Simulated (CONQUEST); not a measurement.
The system is GaNi.

```xyz
2
Lattice="2.8860 0.0000 0.0000 0.0000 2.8860 0.0000 0.0000 0.0000 2.8860" Properties=species:S:1:pos:R:3 pbc="T T T"
Ga    0.0000    0.0000    0.0000
Ni    1.4430    1.4430    1.4430
```

* Program: CONQUEST 1.3
* Task: single point
* Functional: PBE
* Potentials or basis: PseudoDojo NC PBE, DZP, grid cutoff 150 Ha
* k mesh: 9 × 9 × 9
* Occupations: fermi-dirac, width 0.05 eV
* Spin: collinear spin, ferromagnetic start
* Starting moments: [0.0, 1.0] μB

On this cell: pressure 9.7 GPa; largest force zero by symmetry; net moment 0.00 μB per cell; band gap on the k mesh none (metal or under the smearing width).

The same run follows on a disturbed copy (atoms moved at random, drawn with an rms of 0.05 Å):

```
Ga Ni
1.0
     2.88600    0.00000    0.00000
     0.00000    2.88600    0.00000
     0.00000    0.00000    2.88600
Ga Ni
1 1
Direct
  0.00047 0.00288 0.00782
  0.50750 0.50223 0.48483
```

Task: What changes?

Result: The energy (extrapolated to zero smearing) moves by +7.7 meV/atom; pressure 10.5 GPa; largest force 0.441 eV/Å; net moment 0.00 μB per cell; band gap on the k mesh none (metal or under the smearing width).

Forces on the atoms (eV/Å):
```
Ga   0.126 -0.015 -0.423
Ni  -0.129  0.012  0.407
```

Stress tensor (GPa, compression positive):
```
10.55  0.05 -0.22
 0.05 10.59  0.04
-0.22  0.04 10.38
```

Caveats: the basis of atomic orbitals isn't converged, which shifts pressures, moduli and gaps.

Timing: two timed runs behind this (PBE single point) needed 4.2 min of wall time each, on one thread of AMD EPYC 9B45 (Zen 5). Launch command: `OMP_NUM_THREADS=1 Conquest`. The hosts were shared, so the times are rough.
